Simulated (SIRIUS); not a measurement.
Crystal: Na2S.

```
S Na
1.0
     0.00000    3.27350    3.27350
     3.27350    0.00000    3.27350
     3.27350    3.27350    0.00000
S Na
1 2
Direct
  0.00000 0.00000 0.00000
  0.75000 0.75000 0.75000
  0.25000 0.25000 0.25000
```

| Quantity | Value |
| --- | --- |
| Program | SIRIUS 7.10.0 |
| Task | single point |
| Functional | PBEsol |
| Potentials or basis | PseudoDojo 0.4.1 PBEsol standard (scalar relativistic) |
| Cutoff | 1202 eV |
| Density cutoff | 4809 eV |
| k mesh | 7 × 7 × 7 |
| Occupations | fermi-dirac, width 0.05 eV |
| Spin | no spin polarisation |

On this cell: pressure -0.6 GPa; largest force zero by symmetry; band gap on the k mesh 2.36 eV.

The same run follows on a disturbed copy (atoms moved at random, drawn with an rms of 0.05 Å):

```xyz
3
Lattice="0.0000 3.2735 3.2735 3.2735 0.0000 3.2735 3.2735 3.2735 0.0000" Properties=species:S:1:pos:R:3 pbc="T T T"
S    -0.0152    0.0065   -0.0056
Na    4.9285    4.9158    4.8763
Na    1.5859    1.6566    1.6556
```

Q: What changes?

A: The energy moves by +2.0 meV/atom; pressure -0.5 GPa; largest force 0.130 eV/Å; band gap on the k mesh 2.33 eV.

Forces on the atoms (eV/Å):
```
S   -0.004  0.016 -0.003
Na  -0.097  0.017  0.079
Na   0.102 -0.032 -0.074
```

Stress tensor (GPa, compression positive):
```
-0.53 -0.15 -0.04
-0.15 -0.54  0.19
-0.04  0.19 -0.53
```

Caveats: an odd mesh through Γ misses points on the zone boundary, where band edges often lie.

Time and hardware: of two timed runs behind this (PBEsol single point; inputs of 3 atoms), the shorter needed 55 s of wall time and the longer 8.1 min, on one thread of Arm Neoverse V2. The hosts were shared with other jobs, which can slow a run.
